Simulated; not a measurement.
**ThAs: the effect of Hubbard term**

ThAs:

```xyz
2
Lattice="0.0000 2.9860 2.9860 2.9860 0.0000 2.9860 2.9860 2.9860 0.0000" Properties=species:S:1:pos:R:3 pbc="T T T"
Th    0.0000    0.0000    0.0000
As    2.9860    2.9860    2.9860
```

Alike in all runs:

```yaml
Program: an electronic-structure code
Task: density of states
Functional: PBEsol
Potentials_or_basis: built-in PAW
Cutoff: "420 eV (not typed: the program's choice for these potentials)"
k_mesh: 8 × 8 × 8
Occupations: fermi-dirac, width 0.05 eV
Spin: no spin polarisation
Hubbard_projectors: ortho-atomic (the default)
Double_counting: fll (the default)
```

```csv
Hubbard term,pressure (GPa)
none,-1.4
Th f U = 2 eV,-0.4
Th f U = 3 eV,0.1
Th f U = 4 eV,?
Th f U = 5 eV,1.3
Th f U = 6 eV,1.9
Th f U = 8 eV,2.9
```

**Question.** What does the run with Hubbard term Th f U = 4 eV give?

**Answer.** Pressure 0.7 GPa.

Worked out: A straight line through the other rows of the pressure, of slope 0.548 GPa per eV, gives 0.7 GPa, against the run's 0.7.

Caveats: spin-orbit coupling is left out, which moves the levels of the heavy elements; the PAW data sets come from PBE, with cores solved anew for the run's functional, which leaves a small shift of forces and pressure; the magnetic or orbital state may not be the lowest (some runs); U without spin polarisation on a metal has little footing (some runs); the U is typed as a test and isn't derived for this compound (some runs).

Timing: 7 timed runs behind this (inputs of 2 atoms) needed 2.6 to 5 s of wall time each (median 4.4 s), on 2 threads of AMD EPYC 7R43 (Zen 3). Launch command: `dft run input.yaml --threads 2 --pin off --max-ram 5632MiB --backend cpu --events-out ev --progress --plain --runs-dir out`. The hosts were shared, and the program was a development build.
